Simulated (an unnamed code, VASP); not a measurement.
# ScAl in VASP and in the unnamed code

INCAR

```
SYSTEM = ScAl
PREC = Accurate
ENCUT = 600
EDIFF = 1E-7
ISMEAR = -1
SIGMA = 0.05
LREAL = .FALSE.
LASPH = .TRUE.
NELM = 60
ALGO = Normal
ISIF = 3
LWAVE = .FALSE.
LCHARG = .FALSE.
GGA = PS
IBRION = 2
NSW = 60
EDIFFG = -0.02
```

Contents of KPOINTS:

```
regular mesh
0
G
  8 8 8
  0 0 0
```

Contents of POSCAR:

```
ScAl
1.0
    3.3703489700      0.0000000000      0.0000000000
    0.0000000000      3.3703489700      0.0000000000
    0.0000000000      0.0000000000      3.3703489700
Sc Al
1 1
Direct
    0.5000000000      0.5000000000      0.5000000000
    0.0000000000      0.0000000000      0.0000000000
```

Contents of input.yaml:

```yaml
crystal:
  lattice:
    - [3.37034897, 0.0, 0.0]
    - [0.0, 3.37034897, 0.0]
    - [0.0, 0.0, 3.37034897]
  atoms:
    - { symbol: Sc, position: [0.5, 0.5, 0.5] }
    - { symbol: Al, position: [0.0, 0.0, 0.0] }
hamiltonian:
  xc: pbesol
  pseudopotentials: { kind: paw }
kpoints:
  mp_grid: { grid: [8, 8, 8] }
scf:
  occupations: { method: fermi_dirac, width: 0.05 }
output:
  forces: true
  stress: true
  eigenvalues: true
relax:
  f_tol: 0.01
  max_steps: 40
  cell: { stress_tol: 0.05 }
```

The cell comes from a database or a generator and needn't be the stable form of this composition.

Alike in both runs: task relaxation of cell and atoms; functional PBEsol; k mesh 8 × 8 × 8; occupations fermi-dirac, width 0.05 eV; no spin polarisation.

```csv
,VASP,unnamed code
version,VASP 6.6.1,unnamed code
potentials or method,"VASP PAW PBE potentials, release 64 (Sc_sv, Al)",unnamed-code PAW
plane-wave cutoff (eV),600,420
valence electrons in the cell,14,14
```

The unnamed code gave:

```
gap on the k mesh at the Fermi level, each at its own relaxed structure (eV) : none
relaxed volume (Å³/atom)                                                     : 18.71
relaxed cell length with the largest relative difference (Å)                 : 3.345
energy change over the relaxation (meV/atom)                                 : -2
```

Problem. Estimate VASP's values.

Solution. gap on the k mesh at the Fermi level, each at its own relaxed structure (eV): none; relaxed volume (Å³/atom): 18.75; relaxed cell length with the largest relative difference (Å): 3.347; energy change over the relaxation (meV/atom): -2.

A gap of «none» marks a metal or a gap that the smearing closes.

Caveats: the PAW data sets were made with another functional, which shifts forces and pressure a little (VASP); the plane-wave basis is chosen anew once the cell has moved, so the energies of steps on either side of that aren't comparable (unnamed code); the PAW data sets come from PBE, with cores solved anew for the run's functional, which leaves a small shift of forces and pressure (unnamed code).

Time and hardware:

- unnamed code: 3.9 s of wall time on 2 threads of an Arm Neoverse V1, started by `dft run input.yaml --threads 2 --pin off --max-ram 5632MiB --backend cpu --events-out ev --progress --plain --runs-dir out`.

Each time is that of a single run on a shared host, so it is rough. The unnamed code's time covers its whole relaxation, of 6 steps. The unnamed code was a development build. These times show the scale of the cost.
